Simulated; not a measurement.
# ScCu: levels along high-symmetry lines

```yaml
crystal:
  lattice:
    - [3.25600, 0.00000, 0.00000]
    - [0.00000, 3.25600, 0.00000]
    - [0.00000, 0.00000, 3.25600]
  atoms:
    - { symbol: Sc, position: [0.50000, 0.50000, 0.50000] }
    - { symbol: Cu, position: [0.00000, 0.00000, 0.00000] }
```

Atoms are numbered in the order listed.

The cell is COD entry 1523972, as deposited and not checked against the literature; nothing was relaxed.

Computed with DFT, PBE, all-electron LAPW, scalar-relativistic.

Settings: a Γ-centred 11×11×11 k mesh, Fermi–Dirac smearing of 0.05 eV, basis error target 0.5 meV/atom, no spin polarisation.

Points in fractions of the reciprocal vectors of this cell: Γ (0, 0, 0), X (0, 0.5, 0), M (0.5, 0.5, 0), R (0.5, 0.5, 0.5). The path joins them by straight lines in the order Γ–X–M–Γ–R–X–R–M; legs that retrace an earlier one aren't tabulated. Energies are in eV from the Fermi level.

**Question.** Metal or insulator at this level of theory?

**Answer.** No gap opens: metallic or semimetallic.

**Question.** Tabulate bands 11 to 17, counted from the lowest band of the run, along the path.

**Answer.** 
```tsv
k (1/Å)	point	band 11	band 12	band 13	band 14	band 15	band 16	band 17
0.00	Γ	-3.81	-2.95	-2.95	-2.95	0.54	0.54	3.15
0.24		-3.74	-2.97	-2.97	-2.94	0.51	0.51	2.77
0.48		-3.58	-3.01	-3.01	-2.90	0.09	0.43	2.09
0.72		-3.41	-3.05	-3.05	-2.87	-1.11	0.34	1.57
0.96	X	-3.28	-3.06	-3.06	-2.85	-2.07	0.30	1.39
1.21		-3.37	-3.10	-2.92	-2.65	-2.09	0.49	1.31
1.45		-3.17	-3.16	-3.08	-2.11	-1.79	0.90	1.02
1.69		-3.25	-3.22	-2.77	-1.99	-0.68	0.49	1.13
1.93	M	-3.28	-3.28	-2.62	-1.78	0.13	0.13	0.90
2.27		-3.23	-3.17	-2.85	-2.46	-0.36	0.27	1.26
2.61		-3.31	-3.11	-3.07	-2.97	0.15	0.45	1.29
2.95		-3.67	-3.00	-2.99	-2.93	0.49	0.52	2.34
3.29	Γ	-3.81	-2.95	-2.95	-2.95	0.54	0.54	3.15
3.71		-3.63	-3.02	-3.02	-2.93	0.52	0.52	2.09
4.13		-3.28	-3.19	-3.19	-3.18	0.36	0.36	1.72
4.55		-3.37	-2.88	-2.88	-2.44	-0.75	-0.75	2.87
4.97	R	-3.42	-2.60	-2.60	-1.44	-1.44	-1.44	3.09
5.31		-3.38	-2.89	-2.81	-1.89	-1.20	-0.88	2.92
5.65		-3.31	-3.21	-3.20	-2.12	-1.35	0.13	1.62
5.99		-3.36	-3.15	-2.99	-2.38	-2.10	0.67	1.03
6.33	X	-3.28	-3.06	-3.06	-2.85	-2.07	0.30	1.39
7.69	R	-3.42	-2.60	-2.60	-1.44	-1.44	-1.44	3.09
7.94		-3.40	-2.88	-2.60	-1.56	-1.28	-1.28	3.12
8.18		-3.35	-3.35	-2.61	-1.69	-0.83	-0.83	1.96
8.42		-3.30	-3.30	-2.61	-1.76	-0.23	-0.23	1.17
8.66	M	-3.28	-3.28	-2.62	-1.78	0.13	0.13	0.90
```

The run behind this (2 atoms in its input) took 19 s (wall time) on one thread (processor not recorded). The program was a development build.
